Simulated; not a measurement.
**MoS2: the effect of functional**

Slab: MoS2, a slab with vacuum.

```
CELL_PARAMETERS angstrom
3.18413 0.00000 0.00000
-1.59206 2.75753 0.00000
0.00000 0.00000 17.33460
ATOMIC_POSITIONS crystal
Mo 0.00000 0.00000 0.00000
S 0.33333 0.66667 0.91051
S 0.33333 0.66667 0.08949
```

Alike in all runs:

```yaml
Program: an electronic-structure code
Task: band structure
Potentials_or_basis: all-electron LAPW, scalar-relativistic
Cutoff: 241 eV (chosen from the basis error)
Basis_error_allowed: 0.002 eV/atom
k_mesh: 10 × 10 × 2
Occupations: fermi-dirac, width 0.05 eV
Spin: no spin polarisation
```

Question: One run gave: gap on the mesh 1.73 eV; largest force 0.15 eV/Å. Which functional did it use?
A. r2SCAN
B. PBEsol
C. LDA

Answer: B.

| functional | gap on the mesh (eV) | largest force (eV/Å) |
| --- | --- | --- |
| LDA | 1.73 | 0.39 |
| PBEsol | 1.73 | 0.15 |
| r2SCAN | 1.82 | 0.02 |

A k mesh can miss the band edges.

Timing: 3 timed runs behind this (inputs of 3 atoms) needed 36 to 40 s of wall time each, on 2 threads of Arm Neoverse V1. The hosts were shared, so the times are rough. The program was a development build.
